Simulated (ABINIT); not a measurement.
Set up this calculation in ABINIT 10.8.3 (patched build), as the native input.

```yaml
Task: band structure
Functional: LDA
Potentials_or_basis: JTH PAW LDA v2.0
Cutoff: 626 eV
k_mesh: 9 × 9 × 5
Occupations: fermi-dirac, width 0.05 eV
Spin: no spin polarisation
Fine-grid_cutoff: 1224.51 eV
```

Crystal: MgZnO2.

```
Zn Mg O
1.0
     3.30570    0.00000    0.00000
    -1.65285    2.86282    0.00000
     0.00000    0.00000    5.20910
Zn Mg O
1 1 2
Direct
  0.66667 0.33333 0.00318
  0.33333 0.66667 0.49674
  0.66667 0.33333 0.38934
  0.33333 0.66667 0.88273
```

The cell comes from a database or a generator and needn't be the stable form of this composition.

These files were run (other wordings do the same):

run.abi

```
ndtset 2

pp_dirpath "./"
pseudos "Zn.LDA_PW-JTH.xml, Mg.LDA_PW-JTH.xml, O.LDA_PW-JTH.xml"

acell 3*1.0 Angstrom
rprim
     3.3057012125     0.0000000000     0.0000000000
    -1.6528506062     2.8628212273     0.0000000000
     0.0000000000     0.0000000000     5.2091000000
ntypat 3
znucl 30 12 8
natom 4
typat 1 2 3 3
xred
     0.6666666667     0.3333333333     0.0031840000
     0.3333333333     0.6666666667     0.4967400000
     0.6666666667     0.3333333333     0.3893440000
     0.3333333333     0.6666666667     0.8827320000

ecut 625.861884 eV
pawecutdg 45.0

ixc 7

occopt 3
tsmear 0.05 eV

nstep 100

iomode 3
prtwf 0
prteig 0
prtebands 0
enunit 1
prtden1 1

kptopt1 1
ngkpt1 9 9 5
nshiftk1 1
shiftk1 0.0 0.0 0.0
nband1 21
tolvrs1 1.0e-9

iscf2 -2
getden2 1
nband2 27
nbdbuf2 4
tolwfr2 1.0e-11
kptopt2 -7
ndivsm2 6
prteig2 1
prtvol2 -3
kptbounds2
     0.0000000000     0.0000000000     0.0000000000
     0.5000000000     0.0000000000     0.0000000000
     0.3333333333     0.3333333333     0.0000000000
     0.0000000000     0.0000000000     0.0000000000
     0.0000000000     0.0000000000     0.5000000000
     0.5000000000     0.0000000000     0.5000000000
     0.3333333333     0.3333333333     0.5000000000
     0.0000000000     0.0000000000     0.5000000000
```

Potentials or basis: JTH PAW LDA v2.0.

Launch:

```sh
$ abinit run.abi > log 2>&1
```

It gave:

```yaml
Pressure: -9.8 GPa
Largest_force: 0.285 eV/Å
Band_gap_on_the_k_mesh: 1.64 eV, direct
Band_gap_along_the_path: 1.64 eV, direct
Valence_electrons_inside_the_program's_atomic_spheres: Zn 10.85; Mg 8.30; O 4.55, 4.50
```

Run time: 5.2 min on 1 thread of Arm Neoverse V1, on a shared host, peak memory 0.13 GiB.
